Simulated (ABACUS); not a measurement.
**ScIn3: equation of state with PBE**

ScIn3:

```
In Sc
1.0
     4.46000    0.00000    0.00000
     0.00000    4.46000    0.00000
     0.00000    0.00000    4.46000
In Sc
3 1
Direct
  0.50000 0.50000 0.00000
  0.50000 0.00000 0.50000
  0.00000 0.50000 0.50000
  0.00000 0.00000 0.00000
```

```yaml
Program: ABACUS 3.10.1
Task: equation of state
Functional: PBE
Potentials_or_basis: PseudoDojo NC SR 0.4.1 PBE standard
Cutoff: 1075 eV
Density_cutoff: 4299 eV
Basis: plane waves
k_mesh: 6 × 6 × 6
Occupations: fermi-dirac, width 0.05 eV
Spin: no spin polarisation
```

```
Equilibrium volume                      : 23.35 Å³/atom
Bulk modulus                            : 59 GPa
Pressure derivative of the bulk modulus : 4.6
```

Energy against volume, from the lowest point:
```csv
volume (Å³/atom),energy (meV/atom)
20.848,60.21
21.292,39.09
21.736,23.04
22.179,11.55
22.623,4.15
23.066,0.44
23.510,0.00
```

All runs of the series together: 120 s on 4 threads of Intel(R) Xeon(R) Platinum 8488C (Sapphire Rapids), with other jobs on the host.

PBE usually gives volumes a little too large and moduli too small. Zero-point motion and thermal expansion aren't in these numbers.
